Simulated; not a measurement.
What DFT gives for Cd$_{2}$SnO$_{4}$

```xyz
14
Lattice="5.5263 0.0000 0.0000 0.0000 9.8529 0.0000 0.0000 0.0000 3.1817" Properties=species:S:1:pos:R:3 pbc="T T T"
O     2.0447    3.0544    0.0000
O     3.4816    6.7985    0.0000
O     4.8079    1.8720    0.0000
O     0.7184    7.9808    0.0000
Cd    0.3205    3.1529    1.5908
Cd    5.2058    6.7000    1.5908
Cd    3.0837    1.7735    1.5908
Cd    2.4426    8.0794    1.5908
Sn    0.0000    0.0000    0.0000
Sn    2.7632    4.9264    0.0000
O     1.1605    0.4926    1.5908
O     4.3658    9.3602    1.5908
O     3.9237    4.4338    1.5908
O     1.6026    5.4191    1.5908
```

Level: r2SCAN, no spin polarisation; 500 eV; 5×3×8 Γ-centred mesh; fermi-dirac occupations (width 0.1 eV); the program, fixed geometry.

- Formation energy: -1.49 eV an atom against the elements' usual phases (free molecules for gases, crystals otherwise, with no correction for O₂ or N₂), so it is bound against them; other compounds may still compete. Relaxing would lower it.
- Contacts: O–Sn at 2.01 Å: least valence density 0.75 e/Å³ and ELF 0.25 there. O–Cd at 2.29 Å: least valence density 0.38 e/Å³ and ELF 0.12 there. Both are smooth PAW fields, read partly inside the augmentation spheres.
- Forces: The largest is on O11 (and as large on other atoms): 2.39 eV/Å, components (2.37, 0.31, 0.00). It makes 127° with the line to a nearest neighbour, Sn9 at 2.03 Å.
- Electronic structure: The gap is 1.28 eV, direct at the points sampled.

Origin: a database entry at a rescaled volume. 

Time and hardware: the run behind this (14 atoms in its input) took 7.2 min (wall time) on one thread (processor not recorded). The program was a development build.
